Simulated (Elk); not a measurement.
# YN (F-43m) in Elk: notebook

The runs below take YN through equation of state, with PBEsol.

Everything below comes from runs of Elk 11.2.3 (patched build). Logs are shortened: lines on timing, memory, paths and dates and some standing lists are left out, and cuts for length are marked.

## 1. Starting point

It takes space group F-43m (No. 216, cubic). The conventional cell has a = 5.296 Å, b = 5.296 Å, c = 5.296 Å, α = 90.00°, β = 90.00°, γ = 90.00°. Y (site symmetry -43m) has 4 N at 2.29 Å as nearest neighbours. N (site symmetry -43m) has 4 Y at 2.29 Å as nearest neighbours.

The cell comes from a database or a generator and needn't be the stable form of this composition.

## 2. Equation of state, PBEsol, 17.45 Å³/atom (volume scaled by 0.94)

Contents of elk.in:

```
tasks
  0

xctype
  22

rgkmax
  10.0

gmaxvr
  20.0

lmaxapw
  10

lmaxo
  8

nrmtscf
  1.5

nxlo
  2

lorbcnd
  .true.

nempty
  8

epspot
  1e-06

epsengy
  1e-05

maxscl
  120

stype
  3

swidth
  0.001837466

tforce
  .true.

sppath
  './'

avec
  0.00000000000 4.90183081462 4.90183081462
  4.90183081462 0.00000000000 4.90183081462
  4.90183081462 4.90183081462 0.00000000000

atoms
  2
  'Y.in'
  1
  0.0000000000 0.0000000000 0.0000000000   0.000 0.000 0.000
  'N.in'
  1
  0.2500000000 0.2500000000 0.2500000000   0.000 0.000 0.000

ngridk
  9 9 9
```

Contents of Y.in:

```
 'Y'                                        : spsymb
 'yttrium'                                  : spname
  -39.0000                                  : spzn
   162065.4503                              : spmass
  0.320256E-06    2.3900    59.8285    600    : rminsp, rmt, rmaxsp, nrmt
  14                                        : nstsp
   1   0   1   2.00000  T                   : nsp, lsp, ksp, occsp, spcore
   2   0   1   2.00000  T
   2   1   1   2.00000  T
   2   1   2   4.00000  T
   3   0   1   2.00000  T
   3   1   1   2.00000  T
   3   1   2   4.00000  T
   3   2   2   4.00000  T
   3   2   3   6.00000  T
   4   0   1   2.00000  F
   4   1   1   2.00000  F
   4   1   2   4.00000  F
   4   2   2   1.00000  F
   5   0   1   2.00000  F
   1                                        : apword
    0.1500   0  F                           : apwe0, apwdm, apwve
   0                                        : nlx
   5                                        : nlorb
   0   2                                    : lorbl, lorbord
    0.1500   0  F                           : lorbe0, lorbdm, lorbve
    0.1500   1  F
   1   2                                    : lorbl, lorbord
    0.1500   0  F                           : lorbe0, lorbdm, lorbve
    0.1500   1  F
   2   2                                    : lorbl, lorbord
    0.1500   0  F                           : lorbe0, lorbdm, lorbve
    0.1500   1  F
   0   2                                    : lorbl, lorbord
    0.1500   0  F                           : lorbe0, lorbdm, lorbve
   -1.7619   0  T
   1   2                                    : lorbl, lorbord
    0.1500   0  F                           : lorbe0, lorbdm, lorbve
   -1.0082   0  T
```

Contents of N.in:

```
 'N'                                        : spsymb
 'nitrogen'                                 : spname
  -7.00000                                  : spzn
   25532.65216                              : spmass
  0.755929E-06    1.6500    34.9411    300    : rminsp, rmt, rmaxsp, nrmt
   4                                        : nstsp
   1   0   1   2.00000  T                   : nsp, lsp, ksp, occsp, spcore
   2   0   1   2.00000  F
   2   1   1   1.00000  F
   2   1   2   2.00000  F
   1                                        : apword
    0.1500   0  F                           : apwe0, apwdm, apwve
   0                                        : nlx
   3                                        : nlorb
   0   2                                    : lorbl, lorbord
    0.1500   0  F                           : lorbe0, lorbdm, lorbve
    0.1500   1  F
   1   2                                    : lorbl, lorbord
    0.1500   0  F                           : lorbe0, lorbdm, lorbve
    0.1500   1  F
   0   2                                    : lorbl, lorbord
    0.1500   0  F                           : lorbe0, lorbdm, lorbve
   -0.6770   0  T
```

Potentials or basis: APW+lo converged.

Command:

```sh
$ OMP_NUM_THREADS=2 elk
```

INFO.OUT:

```text
┌─────────────────────────┐
│ Elk code version 11.2.3 │
└─────────────────────────┘

All units are atomic (Hartree, Bohr, etc.)

┌─────────────────────────────────────────────────┐
│ Ground-state run starting from atomic densities │
└─────────────────────────────────────────────────┘

Lattice vectors :
   0.000000000       4.901830815       4.901830815
   4.901830815       0.000000000       4.901830815
   4.901830815       4.901830815       0.000000000

Reciprocal lattice vectors :
 -0.6409018941      0.6409018941      0.6409018941
  0.6409018941     -0.6409018941      0.6409018941
  0.6409018941      0.6409018941     -0.6409018941

Unit cell volume      :    235.5618457
Brillouin zone volume :    1.053015240

Muffin-tin inner radius fraction :   0.1000000000E-01

Nuclei treated as point charges

Species : 1 (Y)
 parameters loaded from : Y.in
 name : yttrium
 nuclear charge    :   -39.00000000
 electronic charge :    39.00000000
 atomic mass :    162065.4503
 muffin-tin radius :    2.390000000
 number of radial points in muffin-tin :    897
 inner part over the whole radius :   0.9859831589E-02
 number on inner part of muffin-tin    :    642
 approximate nuclear radius :   0.8135895711E-04
 number of mesh points to nuclear radius :    329
 atomic positions (lattice), magnetic fields (Cartesian) :
  1 :   0.00000000  0.00000000  0.00000000    0.00000000  0.00000000  0.00000000

Species : 2 (N)
 parameters loaded from : N.in
 name : nitrogen
 nuclear charge    :   -7.000000000
 electronic charge :    7.000000000
 atomic mass :    25532.65216
 muffin-tin radius :    1.650000000
 number of radial points in muffin-tin :    449
 inner part over the whole radius :   0.9842791953E-02
 number on inner part of muffin-tin    :    311
 approximate nuclear radius :   0.4939692610E-04
 number of mesh points to nuclear radius :    138
 atomic positions (lattice), magnetic fields (Cartesian) :
  1 :   0.25000000  0.25000000  0.25000000    0.00000000  0.00000000  0.00000000

Total number of atoms per unit cell :    2
Total muffin-tin volume :    76.00159378
 ratio of muffin-tin to unit cell volume :   0.3226396599

Spin treatment :
 spin-unpolarised

Number of Bravais lattice symmetries :   48
Number of crystal symmetries         :   24
Crystal has no inversion symmetry
Complex Hermitian eigensolver will be used

k-point grid :      9     9     9
k-point offset :    0.000000000       0.000000000       0.000000000
k-point set is reduced with full crystal symmetry group
Total number of k-points :       55

Muffin-tin radius times maximum |G+k| :    10.00000000
 using average radius
Maximum |G+k| for APW functions       :    4.950495050
Maximum (1/2)|G+k|²                   :    12.25370062
Maximum |G| for potential and density :    20.00000000
Constant for pseudocharge density :   12
 order of it for each species :   19  19
 order of it for pair densities of each species (exact exchange by exxq0 0: 21) :   19  13
Radial integration step length :    1

G-vector grid sizes :     45    45    45
Number of G-vectors :    31879

Maximum angular momentum used for
 APW functions            :   10
 outer part of muffin-tin :    8
 inner part of muffin-tin :    2

Total nuclear charge    :   -46.00000000
Total core charge       :    30.00000000
Total valence charge    :    16.00000000
Total excess charge     :    0.000000000
Total electronic charge :    46.00000000

Effective Wigner radius, rₛ :    1.069267013

Number of empty states         :     16
Total number of valence states :     25
Total number of core states    :     30

Conduction state local-orbitals added automatically
Third-order local-orbitals added for an l without core states : F
Total number of local-orbitals :    208

Exchange-correlation functional :     22     0     0
 PBEsol, Phys. Rev. Lett. 100, 136406 (2008)
 gradient requirement :    1
 generalised gradient approximation (GGA)

Smearing type :    3
[... 16 lines left out ...]

Energies :
 Fermi                       :     0.37240704638261E-01
 sum of occupied eigenvalues :     -2029.7897522204
 electron kinetic            :      3545.3647894530
 core electron kinetic       :      3477.0664878020
 Coulomb                     :     -6869.3851822797
 Coulomb potential           :     -5419.4883011369
 nuclear-nuclear             :     -389.45094112617
 electron-nuclear            :     -7546.2893360609
 Madelung                    :     -4159.6410317112
 xc potential                :     -155.66624053652
 exchange                    :     -112.30041208152
 correlation                 :     -2.5118286786113
 electron entropic           :    -0.42394216103115E-11
 total energy                :     -3438.8326335868

Density of states at Fermi energy :   0.5440323094E-07
 (states/Hartree/unit cell)

Estimated indirect band gap :   0.1852596696
 from k-point 55 to k-point 1
Estimated direct band gap   :   0.2096340113
 at k-point 52

Charges :
 core                        :    30.00000000
 valence                     :    16.00000000
 interstitial                :    2.774378484
 muffin-tins (core leakage)
  species : 1 (Y)
   atom 1                    :    36.22414325     (  0.3665359524E-04)
  species : 2 (N)
   atom 1                    :    7.001478262     (  0.2279786937E-07)
 total in muffin-tins        :    43.22562152
 total calculated charge     :    46.00019519
 total charge                :    46.00000000
 error                       :   0.1951884384E-03

┌─────────────────┐
│ Loop number : 2 │
└─────────────────┘

Energies :
 Fermi                       :     0.41996449519013E-01
 sum of occupied eigenvalues :     -2029.7395599541
 electron kinetic            :      3545.3738479282
 core electron kinetic       :      3477.0711367048
 Coulomb                     :     -6869.3848845422
 Coulomb potential           :     -5419.4563924990
 nuclear-nuclear             :     -389.45094112617
 electron-nuclear            :     -7546.3184395141
 Madelung                    :     -4159.6566882927
 xc potential                :     -155.65701538327
 exchange                    :     -112.28991626073
 correlation                 :     -2.5119594732243
 electron entropic           :    -0.42379292961438E-11
 total energy                :     -3438.8129123479

Density of states at Fermi energy :   0.5440710128E-07
 (states/Hartree/unit cell)

Estimated indirect band gap :   0.1820869145
 from k-point 55 to k-point 1
Estimated direct band gap   :   0.2057941345
 at k-point 52

Charges :
 core                        :    30.00000000
 valence                     :    16.00000000
 interstitial                :    2.790079196
 muffin-tins (core leakage)
  species : 1 (Y)
   atom 1                    :    36.23373935     (  0.3661336038E-04)
  species : 2 (N)
   atom 1                    :    6.976181457     (  0.2494362739E-07)
 total in muffin-tins        :    43.20992080
 total calculated charge     :    46.00019279
 total charge                :    46.00000000
 error                       :   0.1927907892E-03

RMS change in Kohn-Sham potential (target) :    1.147971453     (  0.1000000000E-05)
Absolute change in total energy (target)   :   0.1972123883E-01 (  0.1000000000E-04)

[... 15 loops left out; their totals and residuals stand in TOTENERGY.OUT and RMSDVS.OUT ...]

┌──────────────────┐
│ Loop number : 18 │
└──────────────────┘

Energies :
 Fermi                       :     0.28862841600893
 sum of occupied eigenvalues :     -2023.0838762266
 electron kinetic            :      3544.9589627698
 core electron kinetic       :      3476.9815067317
 Coulomb                     :     -6868.9142858863
 Coulomb potential           :     -5417.8247016664
 nuclear-nuclear             :     -389.45094112617
 electron-nuclear            :     -7546.8191362554
 Madelung                    :     -4160.0019350531
 xc potential                :     -150.21813732999
 exchange                    :     -111.94239858458
 correlation                 :     -2.5196377124443
 electron entropic           :    -0.47345607138694E-11
 total energy                :     -3438.4173594136

Density of states at Fermi energy :   0.6126818866E-07
 (states/Hartree/unit cell)

Estimated indirect band gap :   0.7925845354E-01
 from k-point 55 to k-point 1
Estimated direct band gap   :   0.8343746180E-01
 at k-point 52

Charges :
 core                        :    30.00000000
 valence                     :    16.00000000
 interstitial                :    3.330440252
 muffin-tins (core leakage)
  species : 1 (Y)
   atom 1                    :    36.58943615     (  0.3567642806E-04)
  species : 2 (N)
   atom 1                    :    6.080123600     (  0.5211292042E-07)
 total in muffin-tins        :    42.66955975
 total calculated charge     :    46.00010424
 total charge                :    46.00000000
 error                       :   0.1042430607E-03

RMS change in Kohn-Sham potential (target) :   0.2092746568E-07 (  0.1000000000E-05)
Absolute change in total energy (target)   :   0.9742848306E-05 (  0.1000000000E-04)

Convergence targets achieved

┌──────────────────┐
│ Loop number : 19 │
└──────────────────┘

Energies :
 Fermi                       :     0.28862840889020
 sum of occupied eigenvalues :     -2023.0838770031
 electron kinetic            :      3544.9589619313
 core electron kinetic       :      3476.9815055283
 Coulomb                     :     -6868.9142856265
 Coulomb potential           :     -5417.8247009030
 nuclear-nuclear             :     -389.45094112617
 electron-nuclear            :     -7546.8191365335
 Madelung                    :     -4160.0019351751
 xc potential                :     -150.21813803148
 exchange                    :     -111.94239859373
 correlation                 :     -2.5196377125606
 electron entropic           :    -0.47345600321650E-11
 total energy                :     -3438.4173600015

Density of states at Fermi energy :   0.6126817941E-07
 (states/Hartree/unit cell)

Estimated indirect band gap :   0.7925846326E-01
 from k-point 55 to k-point 1
Estimated direct band gap   :   0.8343746532E-01
 at k-point 52

Charges :
 core                        :    30.00000000
 valence                     :    16.00000000
 interstitial                :    3.330440219
 muffin-tins (core leakage)
  species : 1 (Y)
   atom 1                    :    36.58943619     (  0.3567642824E-04)
  species : 2 (N)
   atom 1                    :    6.080123588     (  0.5211341358E-07)
 total in muffin-tins        :    42.66955978
 total calculated charge     :    46.00010424
 total charge                :    46.00000000
 error                       :   0.1042430670E-03

┌──────────────────────────────┐
│ Self-consistent loop stopped │
└──────────────────────────────┘

Wrote STATE.OUT

Warning : forces can be off the total's slope at a low rgkmax or by a GGA

Forces :
 species :    1 (Y)
  atom :    1
   Hellmann-Feynman          :     0.00000000    0.00000000   -0.00000000
   IBS                       :    -0.00000000   -0.00000000    0.00000000
   total force               :     0.00000000   -0.00000000   -0.00000000
   total magnitude           :     0.00000000
 species :    2 (N)
  atom :    1
   Hellmann-Feynman          :    -0.00000000    0.00000000   -0.00000000
   IBS                       :     0.00000000   -0.00000000    0.00000000
   total force               :     0.00000000    0.00000000    0.00000000
   total magnitude           :     0.00000000
```

Wall time 3.6 min (2 threads of Arm Neoverse V2, shared host); peak memory 0.2 GiB.

What came out:

| Quantity | Value |
| --- | --- |
| Free energy | -93564.1029 eV |
| Band gap on the k mesh | 2.16 eV, indirect (least direct gap 2.27 eV) |

Caveat: an odd mesh through Γ misses points on the zone boundary, where band edges often lie.

## 3. Equation of state, PBEsol, 17.82 Å³/atom (volume scaled by 0.96)

elk.in, as its differences from that of step 2:

```diff
@@ -52,5 +52,5 @@
 avec
-  0.00000000000 4.90183081462 4.90183081462
-  4.90183081462 0.00000000000 4.90183081462
-  4.90183081462 4.90183081462 0.00000000000
+  0.00000000000 4.93635188719 4.93635188719
+  4.93635188719 0.00000000000 4.93635188719
+  4.93635188719 4.93635188719 0.00000000000
```

Y.in is that of step 2.

N.in is that of step 2.

Potentials or basis: APW+lo converged.

Command:

```sh
$ OMP_NUM_THREADS=2 elk
```

It took 4.2 min on 2 threads of Arm Neoverse V2, shared host; peak memory 0.2 GiB.

Results (log left out):

* Free energy: -93564.1094 eV
* Band gap on the k mesh: 2.10 eV, indirect (least direct gap 2.26 eV)

Caveat: an odd mesh through Γ misses points on the zone boundary, where band edges often lie.

## 4. Equation of state, PBEsol, 18.20 Å³/atom (volume scaled by 0.98)

elk.in, as its differences from that of step 3:

```diff
@@ -52,5 +52,5 @@
 avec
-  0.00000000000 4.93635188719 4.93635188719
-  4.93635188719 0.00000000000 4.93635188719
-  4.93635188719 4.93635188719 0.00000000000
+  0.00000000000 4.97039676919 4.97039676919
+  4.97039676919 0.00000000000 4.97039676919
+  4.97039676919 4.97039676919 0.00000000000
```

Y.in is that of step 3.

N.in is that of step 3.

Command:

```sh
$ OMP_NUM_THREADS=2 elk
```

It took 4 min on 2 threads of Arm Neoverse V2, shared host; peak memory 0.2 GiB.

It converged, with:

| Item | Value |
| --- | --- |
| Free energy | -93564.1043 eV |
| Band gap on the k mesh | 2.05 eV, indirect (least direct gap 2.25 eV) |

Caveat: an odd mesh through Γ misses points on the zone boundary, where band edges often lie.

## 5. Equation of state, PBEsol, 18.57 Å³/atom

elk.in, as its differences from that of step 4:

```diff
@@ -52,5 +52,5 @@
 avec
-  0.00000000000 4.97039676919 4.97039676919
-  4.97039676919 0.00000000000 4.97039676919
-  4.97039676919 4.97039676919 0.00000000000
+  0.00000000000 5.00398154993 5.00398154993
+  5.00398154993 0.00000000000 5.00398154993
+  5.00398154993 5.00398154993 0.00000000000
```

Y.in is that of step 4.

N.in is that of step 4.

Command:

```sh
$ OMP_NUM_THREADS=2 elk
```

Run time: 4 min. Hardware: 2 threads of Arm Neoverse V2, shared host; peak memory 0.21 GiB.

It converged, with:

- Free energy: -93564.0887 eV
- Band gap on the k mesh: 2.00 eV, indirect (least direct gap 2.25 eV)

Caveat: an odd mesh through Γ misses points on the zone boundary, where band edges often lie.

## 6. Equation of state, PBEsol, 18.94 Å³/atom (volume scaled by 1.02)

elk.in, as its differences from that of step 5:

```diff
@@ -52,5 +52,5 @@
 avec
-  0.00000000000 5.00398154993 5.00398154993
-  5.00398154993 0.00000000000 5.00398154993
-  5.00398154993 5.00398154993 0.00000000000
+  0.00000000000 5.03712146646 5.03712146646
+  5.03712146646 0.00000000000 5.03712146646
+  5.03712146646 5.03712146646 0.00000000000
```

Y.in is that of step 5.

N.in is that of step 5.

Potentials or basis: APW+lo converged.

Command:

```sh
$ OMP_NUM_THREADS=2 elk
```

It took 4 min on 2 threads of Arm Neoverse V2, shared host; peak memory 0.21 GiB.

Results (log left out):

* Free energy: -93564.0637 eV
* Band gap on the k mesh: 1.95 eV, indirect (least direct gap 2.24 eV)

Caveat: an odd mesh through Γ misses points on the zone boundary, where band edges often lie.

## 7. Equation of state, PBEsol, 19.31 Å³/atom (volume scaled by 1.04)

elk.in, as its differences from that of step 6:

```diff
@@ -52,5 +52,5 @@
 avec
-  0.00000000000 5.03712146646 5.03712146646
-  5.03712146646 0.00000000000 5.03712146646
-  5.03712146646 5.03712146646 0.00000000000
+  0.00000000000 5.06983096385 5.06983096385
+  5.06983096385 0.00000000000 5.06983096385
+  5.06983096385 5.06983096385 0.00000000000
```

Y.in is that of step 6.

N.in is that of step 6.

Command:

```sh
$ OMP_NUM_THREADS=2 elk
```

It took 4 min on 2 threads of Arm Neoverse V2, shared host; peak memory 0.21 GiB.

The run converged. Its results:

```
Free energy            : -93564.0301 eV
Band gap on the k mesh : 1.91 eV, indirect (least direct gap 2.23 eV)
```

Caveat: an odd mesh through Γ misses points on the zone boundary, where band edges often lie.

## 8. Equation of state, PBEsol, 19.68 Å³/atom (volume scaled by 1.06)

elk.in, as its differences from that of step 7:

```diff
@@ -52,5 +52,5 @@
 avec
-  0.00000000000 5.06983096385 5.06983096385
-  5.06983096385 0.00000000000 5.06983096385
-  5.06983096385 5.06983096385 0.00000000000
+  0.00000000000 5.10212375150 5.10212375150
+  5.10212375150 0.00000000000 5.10212375150
+  5.10212375150 5.10212375150 0.00000000000
```

Y.in is that of step 7.

N.in is that of step 7.

Command:

```sh
$ OMP_NUM_THREADS=2 elk
```

Wall time 4.5 min (2 threads of Arm Neoverse V2, shared host); peak memory 0.21 GiB.

Results (log left out):

```yaml
Free_energy: -93563.9889 eV
Band_gap_on_the_k_mesh: 1.86 eV, indirect (least direct gap 2.22 eV)
```

Caveat: an odd mesh through Γ misses points on the zone boundary, where band edges often lie.

## 9. Equation of state, PBEsol

Potentials or basis: APW+lo converged.

This step only gathers the single runs of the series.

Results:

- Equilibrium volume: 17.84 Å³/atom
- Bulk modulus: 119 GPa
- Pressure derivative of the bulk modulus: 3.9

Energy against volume, from the lowest point:
```
volume (Å³/atom)  energy (meV/atom)
          17.453               3.25
          17.825               0.00
          18.196               2.54
          18.567              10.32
          18.939              22.81
          19.310              39.60
          19.681              60.24
```
